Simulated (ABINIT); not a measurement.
# TePb (Pm-3m) in ABINIT: settings compared

The runs below take TePb through band structure, equation of state, with HCTH407, BLYP, LDA.

Program: ABINIT 10.8.3 (patched build). These are calculated values, not measurements. Logs are shortened: lines on timing, memory, paths and dates and some standing lists are left out, and cuts for length are marked. The log counts tension as positive stress, the text compression.

## Step 1: The structure

The structure is cubic, space group Pm-3m (No. 221). Conventional cell: a = 4.002 Å, b = 4.002 Å, c = 4.002 Å, α = 90.00°, β = 90.00°, γ = 90.00°. Pb (site symmetry m-3m) has 8 Te at 3.47 Å as nearest neighbours. Te (site symmetry m-3m) is surrounded by 8 Pb at 3.47 Å.

Measurements of this composition are mostly on another form, of space group No. 225.

## Step 2: Band structure, HCTH407, spin-orbit coupling, no magnetisation

Input file run.abi:

```
# Datasets: ground state, then fixed potential
ndtset 2

# Pseudopotentials
pp_dirpath "./"
pseudos "Pb.GGA_PBE-JTH.xml, Te.GGA_PBE-JTH.xml"

# Structure
acell 4.002287 4.002287 4.002287 Angstrom
rprim
     1.0000000000     0.0000000000     0.0000000000
     0.0000000000     1.0000000000     0.0000000000
     0.0000000000     0.0000000000     1.0000000000
ntypat 2
znucl 82 52
natom 2
typat 1 2
xred
     0.0000000000     0.0000000000     0.0000000000
     0.5000000000     0.5000000000     0.5000000000

# Plane-wave basis
ecut 22.0
pawecutdg 44.0

# Exchange and correlation
ixc 27

# Bands and occupations
occopt 3
tsmear 0.00183747

# Spin
nspinor 2
nspden 1
pawspnorb 1

# SCF cycle
nstep 100

# Output
iomode 3
prtwf 0
prteig 0
prtebands 0
enunit 1
prtden1 1

# Dataset 1
kptopt1 4
ngkpt1 7 7 7
nshiftk1 1
shiftk1 0.0 0.0 0.0
nband1 28
tolvrs1 1.0e-9

# Dataset 2: bands along G-X-M-G-R-X
iscf2 -2
getden2 1
nband2 40
nbdbuf2 8
tolwfr2 1.0e-11
kptopt2 -5
ndivsm2 5
prteig2 1
kptbounds2
     0.0000000000     0.0000000000     0.0000000000
     0.0000000000     0.5000000000     0.0000000000
     0.5000000000     0.5000000000     0.0000000000
     0.0000000000     0.0000000000     0.0000000000
     0.5000000000     0.5000000000     0.5000000000
     0.0000000000     0.5000000000     0.0000000000
```

Potentials or basis: JTH PAW PBE v2.0.

Started as:

```bash
$ abinit run.abi > log 2>&1
```

run.abo:

```text
.Version 10.8.3 of ABINIT
 DATASET    1 : space group P4 3 2 (#207); Bravais cP (primitive cubic)
================================================================================
 Values of the parameters that define the memory need for DATASET  1.
     intxc =       0    ionmov =       0      iscf =       7    lmnmax =      18
     lnmax =       6     mgfft =      32  mpssoang =       3    mqgrid =    3001
     natom =       2  nloc_mem =       2    nspden =       1   nspinor =       2
    nsppol =       1      nsym =      24    n1xccc =       1    ntypat =       2
    occopt =       3   xclevel =       2
       mpw =        2164          nfft =       32768          nkpt =          21
 PAW method is used; the additional fine FFT grid is defined by:
   mgfftf=        48    nfftf =    110592
================================================================================
================================================================================

 DATASET    2 : space group P4 3 2 (#207); Bravais cP (primitive cubic)
================================================================================
 Values of the parameters that define the memory need for DATASET  2.
     intxc =       0    ionmov =       0      iscf =      -2    lmnmax =      18
     lnmax =       6     mgfft =      32  mpssoang =       3    mqgrid =    3001
     natom =       2  nloc_mem =       2    nspden =       1   nspinor =       2
    nsppol =       1      nsym =      24    n1xccc =       1    ntypat =       2
    occopt =       3   xclevel =       2
       mpw =        2176          nfft =       32768          nkpt =          34
 PAW method is used; the additional fine FFT grid is defined by:
   mgfftf=        48    nfftf =    110592
================================================================================
================================================================================

--------------------------------------------------------------------------------
------------- Echo of variables that govern the present computation ------------
--------------------------------------------------------------------------------
 -outvars: echo values of preprocessed input variables --------
            acell      7.5632263073E+00  7.5632263073E+00  7.5632263073E+00 Bohr
              amu      2.07200000E+02  1.27600000E+02
             ecut      2.20000000E+01 Hartree
           enunit           1
           getden1          0
           getden2          1
             iscf1          7
             iscf2         -2
              ixc          27
           jdtset        1    2
           kptopt1          4
           kptopt2         -5
         kptrlatt        7    0    0      0    7    0      0    0    7
          kptrlen1     5.29425842E+01
          kptrlen2     3.00000000E+01
            natom           2
            nband1         28
            nband2         40
           nbdbuf1          0
           nbdbuf2          8
           ndtset           2
           ndivsm1          0
           ndivsm2          5
            ngfft          32      32      32
          ngfftdg          48      48      48
             nkpt1         21
             nkpt2         34
          nspinor           2
            nstep         100
             nsym          24
           ntypat           2
           occopt           3
        pawcpxocc           2
        pawecutdg      4.40000000E+01 Hartree
        pawspnorb           1
         pawxcdev           0
        prtebands           0
           prteig1          0
           prteig2          1
            prtwf           0
           shiftk1     0.00000000E+00  0.00000000E+00  0.00000000E+00
           shiftk2     5.00000000E-01  5.00000000E-01  5.00000000E-01
[... 261 lines left out ...]

================================================================================
 Non-SCF case, kpt    1 (  0.00000  0.00000  0.00000), residuals and eigenvalues=
  4.57E-12  6.33E-12  5.81E-12  8.61E-12  6.18E-12  7.74E-12  5.84E-12  6.87E-12
  2.98E-12  5.32E-12  2.97E-12  7.97E-12  3.96E-12  4.43E-12  5.07E-12  9.35E-12
  6.40E-12  8.75E-12  6.25E-12  7.63E-12  6.38E-12  8.97E-12  4.06E-12  5.18E-12
  3.30E-12  7.64E-12  2.85E-12  7.71E-12  4.51E-12  7.21E-12  6.34E-12  8.54E-12
  6.24E-09  3.20E-08  5.95E-08  4.85E-07  1.88E-07  1.67E-07  3.84E-10  1.74E-09
 -7.3007E-01 -7.3007E-01 -7.3007E-01 -7.3007E-01 -6.3469E-01 -6.3469E-01
 -6.3469E-01 -6.3469E-01 -6.3271E-01 -6.3271E-01 -4.6779E-01 -4.6779E-01
 -2.7414E-01 -2.7414E-01 -1.0427E-01 -1.0427E-01 -6.5349E-02 -6.5349E-02
 -6.5349E-02 -6.5349E-02  1.0468E-01  1.0468E-01  1.4007E-01  1.4007E-01
  1.4007E-01  1.4007E-01  1.9956E-01  1.9956E-01  1.9956E-01  1.9956E-01
[... 417 lines left out ...]
  4.5338E-01  4.5703E-01  4.5743E-01  4.5966E-01
 Non-SCF case, kpt   34 (  0.00000  0.50000  0.00000), residuals and eigenvalues=
  6.10E-12  9.94E-12  7.76E-12  7.11E-12  2.23E-12  3.81E-12  2.25E-12  3.37E-12
  2.23E-12  4.38E-12  3.98E-12  7.25E-12  2.91E-12  4.46E-12  5.98E-12  7.07E-12
  4.91E-12  8.87E-12  2.96E-12  3.51E-12  7.47E-12  8.36E-12  8.62E-12  4.36E-12
  4.75E-12  5.19E-12  5.71E-12  9.19E-12  2.92E-12  4.24E-12  9.72E-12  8.71E-12
  1.67E-10  7.61E-10  2.17E-08  2.03E-07  3.77E-06  7.72E-06  2.81E-05  3.74E-05
 -7.3013E-01 -7.3013E-01 -7.2970E-01 -7.2970E-01 -6.3478E-01 -6.3478E-01
 -6.3353E-01 -6.3353E-01 -6.3324E-01 -6.3324E-01 -4.2224E-01 -4.2224E-01
 -3.5106E-01 -3.5106E-01 -6.0831E-02 -6.0831E-02 -3.2101E-02 -3.2101E-02
 -2.4024E-02 -2.4024E-02 -1.7752E-02 -1.7752E-02  5.3201E-02  5.3201E-02
  9.0228E-02  9.0228E-02  1.9053E-01  1.9053E-01  2.4896E-01  2.4896E-01
  4.1095E-01  4.1095E-01  4.2788E-01  4.2788E-01  4.3565E-01  4.3566E-01
  4.5011E-01  4.5087E-01  4.5113E-01  4.5329E-01

--- !ResultsGS
iteration_state: {dtset: 2, }
comment   : Summary of ground state results
lattice_vectors:
- [  7.5632263,   0.0000000,   0.0000000, ]
- [  0.0000000,   7.5632263,   0.0000000, ]
- [  0.0000000,   0.0000000,   7.5632263, ]
lattice_lengths: [   7.56323,    7.56323,    7.56323, ]
lattice_angles: [ 90.000,  90.000,  90.000, ] # degrees, (23, 13, 12)
lattice_volume:   4.3263464E+02
convergence: {deltae:  0.000E+00, res2:  0.000E+00, residm:  9.978E-12, diffor:  0.000E+00, }
etotal    :  -7.01519964E+01
entropy   :   0.00000000E+00
fermie    :  -2.33468670E-02
cartesian_stress_tensor: null
pressure_GPa: null
xred      :
- [  0.0000E+00,   0.0000E+00,   0.0000E+00, Pb]
- [  5.0000E-01,   5.0000E-01,   5.0000E-01, Te]
cartesian_forces: null
force_length_stats: {min: null, max: null, mean: null, }
...

 Integrated electronic density in atomic spheres:
 ------------------------------------------------
 Atom  Sphere_radius  Integrated_density
    1        2.40264         11.37274148
    2        2.31107          3.18172015

================================================================================

 ----iterations are completed or convergence reached----

 Mean square residual over all n,k,spin=   56.686E-13; max=  99.775E-13
 reduced coordinates (array xred) for    2 atoms
       0.000000000000      0.000000000000      0.000000000000
       0.500000000000      0.500000000000      0.500000000000

 cartesian coordinates (angstrom) at end:
    1      0.00000000000000     0.00000000000000     0.00000000000000
    2      2.00114350000000     2.00114350000000     2.00114350000000
 length scales=  7.563226307281  7.563226307281  7.563226307281 bohr
              =  4.002287000000  4.002287000000  4.002287000000 angstroms
 Eigenvalues (   eV  ) for nkpt=  34  k points:
 kpt#   1, nband= 40, wtk=  1.00000, kpt=  0.0000  0.0000  0.0000 (reduced coord)
 -19.86630  -19.86630  -19.86630  -19.86630  -17.27078  -17.27078  -17.27078  -17.27078
 -17.21679  -17.21679  -12.72913  -12.72913   -7.45982   -7.45982   -2.83743   -2.83743
  -1.77822   -1.77822   -1.77822   -1.77822    2.84855    2.84855    3.81155    3.81155
   3.81155    3.81155    5.43031    5.43031    5.43031    5.43031    9.55143    9.55143
  11.03689   11.03689   11.03689   11.03690   11.17214   11.17214   11.92760   11.92760
 kpt#   2, nband= 40, wtk=  1.00000, kpt=  0.0000  0.1000  0.0000 (reduced coord)
 -19.86645  -19.86645  -19.86528  -19.86528  -17.27085  -17.27085  -17.26779  -17.26779
 -17.21835  -17.21835  -12.65271  -12.65271   -7.61313   -7.61313   -2.79770   -2.79770
  -1.81052   -1.81052   -1.69278   -1.69278    2.55957    2.55957    3.88687    3.88687
   4.17485    4.17485    5.04722    5.04722    5.14698    5.14698   10.11191   10.11191
  10.56316   10.56316   10.65450   10.65450   10.77379   10.77379   11.13744   11.13744
 kpt#   3, nband= 40, wtk=  1.00000, kpt=  0.0000  0.2000  0.0000 (reduced coord)
 -19.86686  -19.86686  -19.86266  -19.86266  -17.27117  -17.27117  -17.25993  -17.25993
 -17.22229  -17.22229  -12.42969  -12.42969   -8.04641   -8.04641   -2.67420   -2.67420
  -1.75670   -1.75670   -1.44615   -1.44615    1.81516    1.81516    3.64673    3.64673
   4.10998    4.10998    4.42478    4.42478    5.87326    5.87326    9.37737    9.37737
[... 173 lines left out ...]
   3.45406    3.45406    6.47550    6.47550    8.25751    8.25751    8.39309    8.39309
   8.41876    8.41876   11.97283   11.97615   12.65197   12.65890   12.69493   12.73831
 kpt#  33, nband= 40, wtk=  1.00000, kpt=  0.0714  0.5000  0.0714 (reduced coord)
 -19.86724  -19.86724  -19.85616  -19.85616  -17.27114  -17.27114  -17.23855  -17.23855
 -17.23342  -17.23342  -11.43455  -11.43455   -9.47770   -9.47770   -2.00222   -2.00222
  -1.74561   -1.74561   -0.88448   -0.88448    0.38864    0.38864    1.55133    1.55133
   2.67150    2.67150    5.53556    5.53556    7.24471    7.24471    9.94084    9.94084
  10.15971   10.15971   11.69288   11.69307   12.33700   12.43643   12.44735   12.50798
 kpt#  34, nband= 40, wtk=  1.00000, kpt=  0.0000  0.5000  0.0000 (reduced coord)
 -19.86794  -19.86794  -19.85610  -19.85610  -17.27317  -17.27317  -17.23913  -17.23913
 -17.23137  -17.23137  -11.48983  -11.48983   -9.55296   -9.55296   -1.65529   -1.65529
  -0.87350   -0.87350   -0.65373   -0.65373   -0.48306   -0.48306    1.44769    1.44769
   2.45522    2.45522    5.18469    5.18469    6.77461    6.77461   11.18250   11.18250
  11.64310   11.64310   11.85477   11.85478   12.24803   12.26869   12.27577   12.33472

== END DATASET(S) ==============================================================
================================================================================

 -outvars: echo values of variables after computation  --------
            acell      7.5632263073E+00  7.5632263073E+00  7.5632263073E+00 Bohr
           etotal1    -7.0151996374E+01
            fcart1    -0.0000000000E+00 -0.0000000000E+00 -0.0000000000E+00
                      -0.0000000000E+00 -0.0000000000E+00 -0.0000000000E+00
           strten1    -8.6149810988E-05 -8.6149810988E-05 -8.6149810988E-05
                       0.0000000000E+00  0.0000000000E+00  0.0000000000E+00
           xangst      0.0000000000E+00  0.0000000000E+00  0.0000000000E+00
                       2.0011435000E+00  2.0011435000E+00  2.0011435000E+00
             xred      0.0000000000E+00  0.0000000000E+00  0.0000000000E+00
                       5.0000000000E-01  5.0000000000E-01  5.0000000000E-01
 Calculation completed.
```

It took 4.2 min on 1 thread of Arm Neoverse V1, shared host; peak memory 0.19 GiB.

What came out:

```yaml
Free_energy: -1908.9331 eV
Pressure: 2.5 GPa
Band_gap_on_the_k_mesh: none (metal or under the smearing width)
Valence_electrons_inside_the_program's_atomic_spheres: Pb 11.37; Te 3.18
```

Levels at the corners of the path, in eV from the Fermi level:
| point | band 18 | band 19 | band 20 | band 21 | band 22 | band 23 |
| --- | --- | --- | --- | --- | --- | --- |
| Γ | -1.14 | -1.14 | -1.14 | 3.48 | 3.48 | 4.45 |
| X | -0.24 | -0.02 | -0.02 | 0.15 | 0.15 | 2.08 |
| M | -4.21 | 0.17 | 0.17 | 2.67 | 2.67 | 4.09 |
| Γ | -1.14 | -1.14 | -1.14 | 3.48 | 3.48 | 4.45 |
| R | -2.15 | -2.15 | -2.15 | -1.72 | -1.72 | -0.38 |
| X | -0.24 | -0.02 | -0.02 | 0.15 | 0.15 | 2.08 |

Caveat: the PAW data sets were made with another functional, which shifts forces and pressure a little.

## Step 3: Band structure, BLYP, spin-orbit coupling, no magnetisation

Input file run.abi:

```
ndtset 2

pp_dirpath "./"
pseudos "Pb.GGA_PBE-JTH.xml, Te.GGA_PBE-JTH.xml"

acell 3*1.0
rprim
     7.5632263022     0.0000000000     0.0000000000
     0.0000000000     7.5632263022     0.0000000000
     0.0000000000     0.0000000000     7.5632263022
ntypat 2
znucl 82 52
natom 2
typat 1 2
xred
     0.0000000000     0.0000000000     0.0000000000
     0.5000000000     0.5000000000     0.5000000000

ecut 22.0
pawecutdg 44.0

ixc -106131

occopt 3
tsmear 0.05 eV

nspinor 2
nspden 1
pawspnorb 1

nstep 100

iomode 3
prtwf 0
prteig 0
prtebands 0
enunit 1
prtden1 1

kptopt1 4
ngkpt1 7 7 7
nshiftk1 1
shiftk1 0.0 0.0 0.0
nband1 28
tolvrs1 1.0e-9

iscf2 -2
getden2 1
nband2 40
nbdbuf2 8
tolwfr2 1.0e-11
kptopt2 -5
ndivsm2 5
prteig2 1
prtvol2 -3
kptbounds2
     0.0000000000     0.0000000000     0.0000000000
     0.0000000000     0.5000000000     0.0000000000
     0.5000000000     0.5000000000     0.0000000000
     0.0000000000     0.0000000000     0.0000000000
     0.5000000000     0.5000000000     0.5000000000
     0.0000000000     0.5000000000     0.0000000000
```

Potentials or basis: JTH PAW PBE v2.0.

Started as:

```bash
$ abinit run.abi > log 2>&1
```

Run time: 4 min. Hardware: 1 thread of Arm Neoverse V1, shared host; peak memory 0.19 GiB.

The run converged. Its results:

```yaml
Free_energy: -1889.4369 eV
Pressure: 3.7 GPa
Band_gap_on_the_k_mesh: none (metal or under the smearing width)
Valence_electrons_inside_the_program's_atomic_spheres: Pb 11.35; Te 3.13
```

Levels at the corners of the path, in eV from the Fermi level:
```csv
point,band 17,band 18,band 19,band 20,band 21,band 22,band 23,band 24
Γ,-1.17,-1.17,-1.17,-1.17,3.48,3.48,4.51,4.51
X,-0.21,-0.21,-0.03,-0.03,0.18,0.18,1.99,1.99
M,-4.23,-4.23,0.19,0.19,2.63,2.63,4.06,4.06
Γ,-1.17,-1.17,-1.17,-1.17,3.48,3.48,4.51,4.51
R,-2.13,-2.13,-2.13,-2.13,-1.75,-1.75,-0.45,-0.45
X,-0.21,-0.21,-0.03,-0.03,0.18,0.18,1.99,1.99
```

Caveat: the PAW data sets were made with another functional, which shifts forces and pressure a little.

## Step 4: Equation of state, LDA

Input file run.abi:

```
# Datasets: one volume each
ndtset 7
getwfk -1
scalecart1 3*0.9795861087
scalecart2 3*0.9864848297
scalecart3 3*0.9932883884
scalecart4 3*1.0000000000
scalecart5 3*1.0066227096
scalecart6 3*1.0131594038
scalecart7 3*1.0196128224

# Pseudopotentials
pp_dirpath "./"
pseudos "Pb.LDA_PW-JTH.xml, Te.LDA_PW-JTH.xml"

# Structure
acell 7.5632263022 7.5632263022 7.5632263022
rprim
     1.0000000000     0.0000000000     0.0000000000
     0.0000000000     1.0000000000     0.0000000000
     0.0000000000     0.0000000000     1.0000000000
ntypat 2
znucl 82 52
natom 2
typat 1 2
xred
     0.0000000000     0.0000000000     0.0000000000
     0.5000000000     0.5000000000     0.5000000000

# Plane-wave basis
ecut 326.536635 eV
pawecutdg 24.0

# k points
kptopt 1
ngkpt 7 7 7
nshiftk 1
shiftk 0.0 0.0 0.0

# Exchange and correlation
ixc 7

# Bands and occupations
nband 14
occopt 3
tsmear 0.05 eV

# SCF cycle
nstep 100
tolvrs 1.0e-9

# Output
iomode 3
prtwf 1
prtden 0
prteig 0
prtebands 0
enunit 1
```

Potentials or basis: JTH PAW LDA v2.0.

Started as:

```bash
$ abinit run.abi > log 2>&1
```

Wall time 36 s (1 thread of Arm Neoverse V1, shared host); peak memory 0.12 GiB.

Results (log left out):

```
Equilibrium volume : 28.90 Å³/atom (rough: see the caveat)
Bulk modulus       : 43 GPa (rough)
```

Energy against volume, from the lowest point:
```csv
volume (Å³/atom),energy (meV/atom)
30.132,0.00
30.773,8.08
31.414,19.91
32.055,34.15
32.696,50.89
33.337,70.10
33.978,91.84
```

Caveat: the cutoff is too short for stress, so the log's stress isn't used; pressures at fixed basis lie under the slope of the energies; the fit is doubtful: noisy points or a state that changes with volume; the minimum lies near or beyond the end of the volumes run.

## Step 5: Summary

| task | level | potentials or basis | spin | cutoff (eV) | fine-grid cutoff | gap on the mesh (eV) | pressure (GPa) |
| --- | --- | --- | --- | --- | --- | --- | --- |
| band structure | HCTH407 | JTH PAW PBE v2.0 | SOC, no magnetisation | 599 | 1197.3 eV | none | 2.5 |
| band structure | BLYP | JTH PAW PBE v2.0 | SOC, no magnetisation | 599 | 1197.3 eV | none | 3.7 |
| equation of state | LDA | JTH PAW LDA v2.0 | off | 327 | 653.073 eV | - | - |

Alike in all rows: cell as given; k mesh 7 × 7 × 7; smearing fermi-dirac 0.05 eV.

Caveats: the PAW data sets were made with another functional, which shifts forces and pressure a little (some runs); pressures at fixed basis lie under the slope of the energies (some runs); the fit is doubtful: noisy points or a state that changes with volume (some runs); the minimum lies near or beyond the end of the volumes run (some runs).

Absolute energies hang on the potentials; compare differences alone.
